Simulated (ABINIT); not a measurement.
# SnSb (Stistaite) (R-3m) in ABINIT: notebook

The runs below take SnSb (Stistaite) through single point, with PBE, LDA.

Everything below comes from runs of ABINIT 10.8.3 (patched build). Logs are shortened: lines on timing, memory, paths and dates and some standing lists are left out, and cuts for length are marked. The log counts tension as positive stress, the text compression.

## (1) Starting point

The structure is trigonal, space group R-3m (No. 166). Conventional cell: a = 4.307 Å, b = 4.307 Å, c = 10.721 Å, α = 90.00°, β = 90.00°, γ = 120.00°. Around Sb (site symmetry -3m) lie 6 Sn at 3.06 Å. Sn (site symmetry -3m) has 6 Sb at 3.06 Å as nearest neighbours.

## (2) Single point, PBE

run.abi

```
# Pseudopotentials
pp_dirpath "./"
pseudos "Sb.GGA_PBE-JTH.xml, Sn.GGA_PBE-JTH.xml"

# Structure
acell 3*1.0
rprim
     4.0693639815     2.3494483902     6.7534038148
    -4.0693639815     2.3494483902     6.7534038148
     0.0000000000    -4.6988967803     6.7534038148
ntypat 2
znucl 51 50
natom 2
typat 1 2
xcart
     0.0000000000     0.0000000001    10.1301057222
     0.0000000000     0.0000000000     0.0000000000

# Plane-wave basis
ecut 15.0
pawecutdg 30.0

# k points
kptopt 1
ngkpt 6 6 6
nshiftk 1
shiftk 0.0 0.0 0.0

# Exchange and correlation
ixc 11

# Bands and occupations
nband 19
occopt 3
tsmear 0.05 eV

# SCF cycle
nstep 100
tolvrs 1.0e-9

# Output
iomode 3
prtwf 0
prtden 0
prteig 0
prtebands 0
enunit 1
```

Potentials or basis: JTH PAW PBE v2.0.

Launch:

```bash
abinit run.abi > log 2>&1
```

run.abo:

```text
.Version 10.8.3 of ABINIT
 Symmetries : space group R-3 m (#166); Bravais hR (rhombohedral)
================================================================================
 Values of the parameters that define the memory need of the present run
     intxc =       0    ionmov =       0      iscf =      17    lmnmax =      18
     lnmax =       6     mgfft =      30  mpssoang =       3    mqgrid =    3001
     natom =       2  nloc_mem =       2    nspden =       1   nspinor =       1
    nsppol =       1      nsym =      12    n1xccc =       1    ntypat =       2
    occopt =       3   xclevel =       2
       mpw =        1084          nfft =       27000          nkpt =          32
 PAW method is used; the additional fine FFT grid is defined by:
   mgfftf=        45    nfftf =     91125
================================================================================
================================================================================

--------------------------------------------------------------------------------
------------- Echo of variables that govern the present computation ------------
--------------------------------------------------------------------------------
 -outvars: echo values of preprocessed input variables --------
            acell      1.0000000000E+00  1.0000000000E+00  1.0000000000E+00 Bohr
              amu      1.21753000E+02  1.18710000E+02
             ecut      1.50000000E+01 Hartree
           enunit           1
              ixc          11
         kptrlatt        6    0    0      0    6    0      0    0    6
          kptrlen      4.88323678E+01
            natom           2
            nband          19
            ngfft          30      30      30
          ngfftdg          45      45      45
             nkpt          32
            nstep         100
             nsym          12
           ntypat           2
           occopt           3
        pawecutdg      3.00000000E+01 Hartree
         pawxcdev           0
           prtden           0
        prtebands           0
           prteig           0
            prtwf           0
            rprim      4.0693639815E+00  2.3494483902E+00  6.7534038148E+00
                      -4.0693639815E+00  2.3494483902E+00  6.7534038148E+00
                       0.0000000000E+00 -4.6988967803E+00  6.7534038148E+00
          spgroup         166
           tolvrs      1.00000000E-09
           tsmear      1.83746611E-03 Hartree
            typat      1  2
           useylm           1
           xangst     -1.6968910386E-18  5.2917670097E-11  5.3606210886E+00
                      -4.1206153321E-28  2.6459040195E-11 -1.2564246024E-15
            xcart     -3.2066593285E-18  9.9999903705E-11  1.0130105722E+01
                      -7.7868344479E-28  5.0000339523E-11 -2.3742983964E-15
             xred      5.0000000000E-01  5.0000000000E-01  4.9999999999E-01
                       3.5468387486E-12  3.5468387486E-12 -7.0940290679E-12
            znucl       51.00000   50.00000

================================================================================

 chkinp: Checking input parameters for consistency.

================================================================================
== DATASET  1 ==================================================================

--- !DatasetInfo
iteration_state: {dtset: 1, }
dimensions: {natom: 2, nkpt: 32, mband: 19, nsppol: 1, nspinor: 1, nspden: 1, mpw: 1084, }
cutoff_energies: {ecut:  15.0, pawecutdg:  30.0, }
electrons: {nelect:   2.90000000E+01, charge:   0.00000000E+00, occopt:   3.00000000E+00, tsmear:   1.83746611E-03, }
meta: {optdriver: 0, ionmov: 0, optcell: 0, iscf: 17, paral_kgb: 0, }
...

 Exchange-correlation functional for the present dataset will be:
  GGA: Perdew-Burke-Ernzerhof functional - ixc=11
  J.P.Perdew, K.Burke, M.Ernzerhof, PRL 77, 3865 (1996)

 Real(R)+Recip(G) space primitive vectors, cartesian coordinates (Bohr,Bohr^-1):
 R(1)=  4.0693640  2.3494484  6.7534038  G(1)=  0.1228693  0.0709386  0.0493578
 R(2)= -4.0693640  2.3494484  6.7534038  G(2)= -0.1228693  0.0709386  0.0493578
 R(3)=  0.0000000 -4.6988968  6.7534038  G(3)=  0.0000000 -0.1418773  0.0493578
 Unit cell volume ucvol=  3.8740606E+02 bohr^3
 Angles (23,13,12)=  5.92891996E+01  5.92891996E+01  5.92891996E+01 degrees

 Coarse grid specifications (used for wave-functions):

 getcut: wavevector=  0.0000  0.0000  0.0000  ngfft=  30  30  30
         ecut(hartree)=     15.000   => boxcut(ratio)=   2.09257

 Fine grid specifications (used for densities):

 getcut: wavevector=  0.0000  0.0000  0.0000  ngfft=  45  45  45
         ecut(hartree)=     30.000   => boxcut(ratio)=   2.16931

--- Pseudopotential description ------------------------------------------------
- pspini: atom type   1  psp file is ./Sb.GGA_PBE-JTH.xml
 Pseudopotential format is: paw10
 basis_size (lnmax)=  6 (lmn_size= 18), orbitals=   0   0   1   1   2   2
 Spheres core radius: rc_sph= 2.40089151
 Shapefunction is BESSEL type: shapef(r,l)=aa(1,l)*jl(q(1,l)*r)+aa(2,l)*jl(q(2,l)*r)
 Radius for shape functions =  2.00542650
 Compensation charge density is not taken into account in XC energy/potential

- pspini: atom type   2  psp file is ./Sn.GGA_PBE-JTH.xml
 Pseudopotential format is: paw10
 basis_size (lnmax)=  6 (lmn_size= 18), orbitals=   0   0   1   1   2   2
 Spheres core radius: rc_sph= 2.51086398
 Shapefunction is BESSEL type: shapef(r,l)=aa(1,l)*jl(q(1,l)*r)+aa(2,l)*jl(q(2,l)*r)
 Radius for shape functions =  1.40702157
 Compensation charge density is not taken into account in XC energy/potential

   1.48786272E+03                                ecore*ucvol(ha*bohr**3)
--------------------------------------------------------------------------------

================================================================================

--- !BeginCycle
iteration_state: {dtset: 1, }
solver: {iscf: 17, nstep: 100, nline: 4, wfoptalg: 10, }
tolerances: {tolvrs: 1.00E-09, }
...

     iter   Etot(hartree)      deltaE(h)  residm     nres2
 ETOT  1  -150.80355852318    -1.508E+02 1.836E+01 2.084E+00
 ETOT  2  -152.33654453682    -1.533E+00 6.715E-02 1.528E+00
 ETOT  3  -152.32802623844     8.518E-03 3.745E-02 4.089E-01
 ETOT  4  -152.32625158909     1.775E-03 6.823E-03 3.078E-02
 ETOT  5  -152.32615407652     9.751E-05 3.805E-03 1.245E-03
 ETOT  6  -152.32616182797    -7.751E-06 4.797E-04 8.511E-05
 ETOT  7  -152.32616280834    -9.804E-07 3.665E-04 7.098E-06
 ETOT  8  -152.32616294618    -1.378E-07 5.803E-04 1.993E-07
 ETOT  9  -152.32616295007    -3.883E-09 5.787E-04 4.467E-09
 ETOT 10  -152.32616295012    -5.613E-11 7.094E-04 3.343E-10

 At SCF step   10       nres2   =  3.34E-10 < tolvrs=  1.00E-09 =>converged.

 Cartesian components of stress tensor (hartree/bohr^3)
  sigma(1 1)= -6.11247966E-05  sigma(3 2)= -4.86289679E-14
  sigma(2 2)= -6.11247968E-05  sigma(3 1)=  0.00000000E+00
  sigma(3 3)= -4.23831653E-05  sigma(2 1)=  0.00000000E+00

--- !ResultsGS
iteration_state: {dtset: 1, }
comment   : Summary of ground state results
lattice_vectors:
- [  4.0693640,   2.3494484,   6.7534038, ]
- [ -4.0693640,   2.3494484,   6.7534038, ]
- [  0.0000000,  -4.6988968,   6.7534038, ]
lattice_lengths: [   8.22728,    8.22728,    8.22728, ]
lattice_angles: [ 59.289,  59.289,  59.289, ] # degrees, (23, 13, 12)
lattice_volume:   3.8740606E+02
convergence: {deltae: -5.613E-11, res2:  3.343E-10, residm:  7.094E-04, diffor: null, }
etotal    :  -1.52326163E+02
entropy   :   0.00000000E+00
fermie    :   2.29945143E-01
cartesian_stress_tensor: # hartree/bohr^3
- [ -6.11247966E-05,   0.00000000E+00,   0.00000000E+00, ]
- [  0.00000000E+00,  -6.11247968E-05,  -4.86289679E-14, ]
- [  0.00000000E+00,  -4.86289679E-14,  -4.23831653E-05, ]
pressure_GPa:   1.6146E+00
xred      :
- [  5.0000E-01,   5.0000E-01,   5.0000E-01, Sb]
- [  3.5468E-12,   3.5468E-12,  -7.0940E-12, Sn]
cartesian_forces: # hartree/bohr
- [ -0.00000000E+00,  -0.00000000E+00,  -0.00000000E+00, ]
- [ -0.00000000E+00,  -0.00000000E+00,  -0.00000000E+00, ]
force_length_stats: {min:   0.00000000E+00, max:   0.00000000E+00, mean:   0.00000000E+00, }
...

 Integrated electronic density in atomic spheres:
 ------------------------------------------------
 Atom  Sphere_radius  Integrated_density
    1        2.40089         12.44936876
    2        2.51086         11.87725198

================================================================================

 ----iterations are completed or convergence reached----

 Mean square residual over all n,k,spin=   17.947E-07; max=  70.937E-05
 reduced coordinates (array xred) for    2 atoms
       0.500000000004      0.500000000004      0.499999999993
       0.000000000004      0.000000000004     -0.000000000007
 rms dE/dt=  0.0000E+00; max dE/dt=  0.0000E+00; dE/dt below (all hartree)
    1       0.000000000000      0.000000000000      0.000000000000
    2       0.000000000000      0.000000000000      0.000000000000

 cartesian coordinates (angstrom) at end:
    1     -0.00000000000000     0.00000000005292     5.36062108858961
    2     -0.00000000000000     0.00000000002646    -0.00000000000000

 cartesian forces (hartree/bohr) at end:
    1     -0.00000000000000    -0.00000000000000    -0.00000000000000
    2     -0.00000000000000    -0.00000000000000    -0.00000000000000
 frms,max,avg= 0.0000000E+00 0.0000000E+00   0.000E+00  0.000E+00  0.000E+00 h/b

 cartesian forces (eV/Angstrom) at end:
    1     -0.00000000000000    -0.00000000000000    -0.00000000000000
    2     -0.00000000000000    -0.00000000000000    -0.00000000000000
 frms,max,avg= 0.0000000E+00 0.0000000E+00   0.000E+00  0.000E+00  0.000E+00 e/A
 length scales=  1.000000000000  1.000000000000  1.000000000000 bohr
              =  0.529177210544  0.529177210544  0.529177210544 angstroms
 Fermi (or HOMO) energy (eV) =   6.25713   Average Vxc (eV)=  -9.68583
 Eigenvalues (   eV  ) for nkpt=  32  k points:
 kpt#   1, nband= 19, wtk=  0.00463, kpt=  0.0000  0.0000  0.0000 (reduced coord)
 -22.42216  -22.42216  -22.41549  -22.41549  -22.41515  -14.98928  -14.98928  -14.98273
 -14.98273  -14.98248   -5.34464    4.00635    5.47802    5.67272    5.67272   10.96697
  10.96697   11.02971   11.71318
 prteigrs : prtvol=0 or 1, do not print more k-points.

--- !EnergyTerms
iteration_state     : {dtset: 1, }
comment             : Components of total free energy in Hartree
kinetic             :  1.58567629031014E+01
hartree             :  4.83188938576160E+01
xc                  : -9.23985175066726E+00
Ewald energy        : -1.03178387734625E+02
psp_core            :  3.84057674472872E+00
local_psp           : -1.39439745924091E+02
PAW spherical_terms :  3.15159137530159E+01
internal            : -1.52325838150921E+02
'-kT*entropy'       : -3.32611574175114E-04
total_energy        : -1.52326170762495E+02
total_energy_eV     : -4.14500626798951E+03
...

--- !EnergyTermsDC
iteration_state     : {dtset: 1, }
comment             : '"Double-counting" decomposition of free energy'
band_energy         : -1.32213404005054E+01
Ewald energy        : -1.03178387734625E+02
psp_core            :  3.84057674472872E+00
xc_dc               : -5.03051861548989E+01
PAW spherical_terms :  1.05385072067512E+01
internal            : -1.52325830338549E+02
'-kT*entropy'       : -3.32611574175114E-04
total_energy_dc     : -1.52326162950123E+02
total_energy_dc_eV  : -4.14500605540404E+03
...

--- !EnergyTermsWithPAWCore
iteration_state     : {dtset: 1, }
comment             : 'Components of total free energy, including PAW core contributions'
Total energy        : -1.26589377163757E+04
Total energy DC     : -1.26589377085633E+04
Total energy (eV)   : -3.44467243664115E+05
Total energy DC (eV): -3.44467243451529E+05
...

 Cartesian components of stress tensor (hartree/bohr^3)
  sigma(1 1)= -6.11247966E-05  sigma(3 2)= -4.86289679E-14
  sigma(2 2)= -6.11247968E-05  sigma(3 1)=  0.00000000E+00
  sigma(3 3)= -4.23831653E-05  sigma(2 1)=  0.00000000E+00

-Cartesian components of stress tensor (GPa)         [Pressure=  1.6146E+00 GPa]
- sigma(1 1)= -1.79835360E+00  sigma(3 2)= -1.43071363E-09
- sigma(2 2)= -1.79835361E+00  sigma(3 1)=  0.00000000E+00
- sigma(3 3)= -1.24695577E+00  sigma(2 1)=  0.00000000E+00

== END DATASET(S) ==============================================================
================================================================================

 -outvars: echo values of variables after computation  --------
            acell      1.0000000000E+00  1.0000000000E+00  1.0000000000E+00 Bohr
           etotal     -1.5232616295E+02
            fcart     -0.0000000000E+00 -0.0000000000E+00 -0.0000000000E+00
                      -0.0000000000E+00 -0.0000000000E+00 -0.0000000000E+00
            rprim      4.0693639815E+00  2.3494483902E+00  6.7534038148E+00
                      -4.0693639815E+00  2.3494483902E+00  6.7534038148E+00
                       0.0000000000E+00 -4.6988967803E+00  6.7534038148E+00
           strten     -6.1124796627E-05 -6.1124796770E-05 -4.2383165311E-05
                      -4.8628967859E-14  0.0000000000E+00  0.0000000000E+00
           xangst     -1.6968910386E-18  5.2917670097E-11  5.3606210886E+00
                      -4.1206153321E-28  2.6459040195E-11 -1.2564246024E-15
             xred      5.0000000000E-01  5.0000000000E-01  4.9999999999E-01
                       3.5468387486E-12  3.5468387486E-12 -7.0940290679E-12
 Calculation completed.
```

It took 29 s on 1 thread of Intel Xeon Platinum 8259CL at 2.50GHz (Skylake/Cascade Lake), shared host; peak memory 0.12 GiB.

Results:

```
Free energy                                           : -4145.0061 eV
Band gap on the k mesh                                : none (metal or under the smearing width)
Valence electrons inside the program's atomic spheres : Sb 12.45; Sn 11.88
```

Caveat: the cutoff is too short for stress, so the log's stress isn't used. The run has no spin-orbit coupling, so splittings on Sb are missing.

## (3) Single point, LDA

run.abi

```
pp_dirpath "./"
pseudos "Sb.LDA_PW-JTH.xml, Sn.LDA_PW-JTH.xml"

acell 3*1.0
rprim
     4.0693639815     2.3494483902     6.7534038148
    -4.0693639815     2.3494483902     6.7534038148
     0.0000000000    -4.6988967803     6.7534038148
ntypat 2
znucl 51 50
natom 2
typat 1 2
xred
     0.5000000000     0.5000000000     0.5000000000
     0.0000000000     0.0000000000     0.0000000000

ecut 15.0
pawecutdg 30.0

kptopt 1
ngkpt 10 10 10
nshiftk 1
shiftk 0.0 0.0 0.0

ixc 7

nband 19
occopt 3
tsmear 0.00183747

nstep 100
tolvrs 1.0e-9

iomode 3
prtwf 0
prtden 0
prteig 0
prtebands 0
```

Potentials or basis: JTH PAW LDA v2.0.

Launch:

```bash
abinit run.abi > log 2>&1
```

run.abo:

```text
.Version 10.8.3 of ABINIT
 Symmetries : space group R-3 m (#166); Bravais hR (rhombohedral)
================================================================================
 Values of the parameters that define the memory need of the present run
     intxc =       0    ionmov =       0      iscf =      17    lmnmax =      18
     lnmax =       6     mgfft =      30  mpssoang =       3    mqgrid =    3001
     natom =       2  nloc_mem =       2    nspden =       1   nspinor =       1
    nsppol =       1      nsym =      12    n1xccc =       1    ntypat =       2
    occopt =       3   xclevel =       1
       mpw =        1089          nfft =       27000          nkpt =         116
 PAW method is used; the additional fine FFT grid is defined by:
   mgfftf=        45    nfftf =     91125
================================================================================
================================================================================

--------------------------------------------------------------------------------
------------- Echo of variables that govern the present computation ------------
--------------------------------------------------------------------------------
 -outvars: echo values of preprocessed input variables --------
            acell      1.0000000000E+00  1.0000000000E+00  1.0000000000E+00 Bohr
              amu      1.21753000E+02  1.18710000E+02
             ecut      1.50000000E+01 Hartree
                       outvar_i_n : Printing only first  50 k-points.
              ixc           7
                       outvar_i_n : Printing only first  50 k-points.
         kptrlatt       10    0    0      0   10    0      0    0   10
          kptrlen      8.13872796E+01
[... 215 lines left out ...]
total_energy_dc     : -1.52657265063108E+02
total_energy_dc_eV  : -4.15401580288734E+03
...

--- !EnergyTermsWithPAWCore
iteration_state     : {dtset: 1, }
comment             : 'Components of total free energy, including PAW core contributions'
Total energy        : -1.26481697831497E+04
Total energy DC     : -1.26481697775107E+04
Total energy (eV)   : -3.44174233274032E+05
Total energy DC (eV): -3.44174233120587E+05
...

 Cartesian components of stress tensor (hartree/bohr^3)
  sigma(1 1)=  7.62502119E-05  sigma(3 2)= -4.64784262E-14
  sigma(2 2)=  7.62502118E-05  sigma(3 1)=  0.00000000E+00
  sigma(3 3)=  8.65821577E-05  sigma(2 1)=  0.00000000E+00

-Cartesian components of stress tensor (GPa)         [Pressure= -2.3447E+00 GPa]
- sigma(1 1)=  2.24335869E+00  sigma(3 2)= -1.36744251E-09
- sigma(2 2)=  2.24335868E+00  sigma(3 1)=  0.00000000E+00
- sigma(3 3)=  2.54733503E+00  sigma(2 1)=  0.00000000E+00

== END DATASET(S) ==============================================================
================================================================================

 -outvars: echo values of variables after computation  --------
            acell      1.0000000000E+00  1.0000000000E+00  1.0000000000E+00 Bohr
           etotal     -1.5265726506E+02
            fcart     -0.0000000000E+00 -0.0000000000E+00 -0.0000000000E+00
                      -0.0000000000E+00 -0.0000000000E+00 -0.0000000000E+00
            rprim      4.0693639815E+00  2.3494483902E+00  6.7534038148E+00
                      -4.0693639815E+00  2.3494483902E+00  6.7534038148E+00
                       0.0000000000E+00 -4.6988967803E+00  6.7534038148E+00
           strten      7.6250211890E-05  7.6250211753E-05  8.6582157716E-05
                      -4.6478426174E-14  0.0000000000E+00  0.0000000000E+00
           xangst      1.1138819464E-16  2.6458806806E-11  5.3606210886E+00
                       0.0000000000E+00  0.0000000000E+00  0.0000000000E+00
             xred      5.0000000000E-01  5.0000000000E-01  5.0000000000E-01
                       0.0000000000E+00  0.0000000000E+00  0.0000000000E+00
 Calculation completed.
```

Run time: 1.7 min. Hardware: 1 thread of Intel Xeon Platinum 8259CL at 2.50GHz (Skylake/Cascade Lake), shared host; peak memory 0.15 GiB.

What came out:

| Quantity | Value |
| --- | --- |
| Free energy | -4154.0158 eV |
| Band gap on the k mesh | none (metal or under the smearing width) |
| Valence electrons inside the program's atomic spheres | Sb 12.47; Sn 11.90 |

Levels at points of the mesh, in eV from the Fermi level:
| k point | band 13 | band 14 | band 15 | band 16 | band 17 | band 18 |
| --- | --- | --- | --- | --- | --- | --- |
| (0.00, 0.00, 0.00) | -0.90 | -0.70 | -0.70 | 4.53 | 4.53 | 4.59 |
| (0.50, 0.00, 0.00) | -0.18 | -0.12 | 0.86 | 0.95 | 1.22 | 1.54 |
| (0.50, 0.50, 0.00) | -5.10 | -2.92 | -2.79 | 2.66 | 6.75 | 6.79 |
| (0.50, 0.50, 0.50) | -0.05 | -0.05 | 1.03 | 1.03 | 1.35 | 1.69 |

Caveat: the cutoff is too short for stress, so the log's stress isn't used. Spin-orbit coupling is left out, which matters for the levels of Sb.
